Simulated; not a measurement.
TaCo3:

```xyz
4
Lattice="3.6700 0.0000 0.0000 0.0000 3.6700 0.0000 0.0000 0.0000 3.6700" Properties=species:S:1:pos:R:3 pbc="T T T"
Ta    0.0000    0.0000    0.0000
Co    1.8350    1.8350    0.0000
Co    1.8350    0.0000    1.8350
Co    0.0000    1.8350    1.8350
```

Alike in all runs: program unnamed; functional PBEsol; potentials or basis built-in PAW; cutoff 420 eV (not typed: the program's choice for these potentials); k mesh 6 × 6 × 6; occupations fermi-dirac, width 0.05 eV.

The same cell was started in several ways:

```tsv
start	free energy over the lowest (meV/atom)	net moment (μB)	site or absolute moments (μB)	gap
collinear spin, ferromagnetic start of up to 1.5 μB; fixed moment 4.5	355.2	4.50	Ta +0.03; Co +1.47	-
collinear spin, ferromagnetic start of up to 0.5 μB; fixed moment 1.5	3.8	1.50	Ta -0.16; Co +0.61	-
collinear spin, ferromagnetic start of up to 2.5 μB; fixed moment 7.5	868.1	7.50	Ta +0.50; Co +2.17	-
collinear spin, ferromagnetic start of up to 1 μB; fixed moment 3	144.8	3.00	Ta -0.08; Co +1.06	-
collinear spin, ferromagnetic start of up to 3 μB; fixed moment 9	1256.5	9.00	Ta +0.87; Co +2.43	-
collinear spin, ferromagnetic start of up to 2 μB; fixed moment 6	585.6	6.00	Ta +0.19; Co +1.85	-
collinear spin, ferromagnetic start of up to 4 μB; fixed moment 12	2836.2	12.00	Ta +1.72; Co +2.89	-
collinear spin, program default start; fixed moment 0	0.0	0.00	-	-
```

All polarised runs hold their moment fixed, so the table maps the energy against it. A still lower state may exist.

Caveats: the cell is far from rest, so the order of the states can change on relaxing; the total moment is fixed, so each spin has its own Fermi level.

Cost: 8 timed runs behind this (PBEsol single point; inputs of 4 atoms) took 0.94 to 2.2 s of wall time each (median 1.9 s), on 2 threads of Intel Xeon 6975P-C (Granite Rapids). Launch command: `dft run input.yaml --threads 2 --pin off --max-ram 5632MiB --backend cpu --events-out ev --progress --plain --runs-dir out`. The hosts were shared, so the times are rough. The program was a development build.
